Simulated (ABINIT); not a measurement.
The system is YSb.

```xyz
2
Lattice="0.0000 3.0950 3.0950 3.0950 0.0000 3.0950 3.0950 3.0950 0.0000" Properties=species:S:1:pos:R:3 pbc="T T T"
Sb    0.0000    0.0000    0.0000
Y     3.0950    3.0950    3.0950
```

Base run:

* Program: ABINIT 10.8.3 (patched build)
* Functional: PBE
* Potentials or basis: JTH PAW PBE v2.0
* Cutoff: 435 eV
* k mesh: 8 × 8 × 8
* Occupations: fermi-dirac, width 0.05 eV
* Spin: no spin polarisation

Its results: band gap on the k mesh none (metal or under the smearing width); pressure 0.3 GPa.

After a change of settings the same cell gave: band gap on the k mesh none (metal or under the smearing width); pressure 1.6 GPa. Which change was it?
A. functional from PBE to revPBE
B. functional from PBE to AM05; spin from no spin polarisation to spin-orbit coupling, no magnetisation
C. k mesh from 8 × 8 × 8 to 10 × 10 × 10
D. functional from PBE to SOGGA; spin from no spin polarisation to spin-orbit coupling, no magnetisation

A.

revPBE binds less tightly than PBE, so the same cell stands under more pressure.

Caveats: the PAW data sets were made with another functional, which shifts forces and pressure a little (some runs); spin-orbit coupling is left out, which moves the levels of the heavy elements (some runs).

Timing: 11 timed runs behind this (inputs of 2 atoms) took 21 s to 6.7 min of wall time each (median 61 s), on one thread of Arm Neoverse V1 or Arm Neoverse V2. Of these: PBE single point (2 runs), 21 to 35 s each; SOGGA band structure with spin-orbit coupling, 5.7 min. The times give a sense of scale, and aren't a controlled comparison. The hosts were shared, so the times are rough.
